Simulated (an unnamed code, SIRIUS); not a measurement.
# Equation of state of YSb under PBEsol

Symmetry: Fm-3m, No. 225, cubic system. Conventional cell: a = 6.190 Å, b = 6.190 Å, c = 6.190 Å, α = 90.00°, β = 90.00°, γ = 90.00°. Around Sb (site symmetry m-3m) lie 6 Y at 3.10 Å. Around Y (site symmetry m-3m) lie 6 Sb at 3.10 Å.

The cell was scaled at fixed shape and fractions and run with SIRIUS, all-electron FP-LAPW, apw+lo standard; PBEsol, k mesh 8 × 8 × 8 on the cell of 2 atoms, fermi-dirac occupations of 0.05 eV, no spin polarisation, no spin-orbit coupling. Energies are those that the program minimises, any entropy of the smearing included. For a metal such a mesh isn't converged to the digits shown.

```tsv
V (Å³/atom)	energy over the lowest row (meV/atom)
27.8683	4.05
28.4612	0.00
29.0541	1.10
29.6471	?
30.2400	17.18
30.8330	30.80
31.4259	48.03
```

**Question.** Fit the third-order Birch-Murnaghan form, give V0, B0 and B′, and predict the energy left open.

**Answer.** With y = (V0/V)^(2/3), E = E0 + (9 V0 B0/16) [(y - 1)³ B′ + (y - 1)² (6 - 4y)]. Least squares through the rows shown give V0 = 28.6156 Å³/atom, E0 = -0.20 meV, B0 = 66.58 GPa (1 eV/Å³ = 160.218 GPa) and B′ = 4.56, with a largest miss of 0.09 meV, so B0 and B′ are loose. At V = 29.6471 the form with these constants gives 7.03 meV; the run gave 6.99 meV an atom. Other set-ups at this level, from all their volumes (Å³/atom, GPa): unnamed code, all-electron LAPW, scalar-relativistic: V0 28.630, B0 65.67. Measured volume: 29.26 Å³/atom (arxiv:1604.05912), so the fit lies -2.2 % from it. The runs are for a static lattice.

Wall times with 2 atoms in the input: PBEsol equation of state in the unnamed code, 62 s on one thread of Arm Neoverse V1. The hosts were shared, and the unnamed code was a development build.
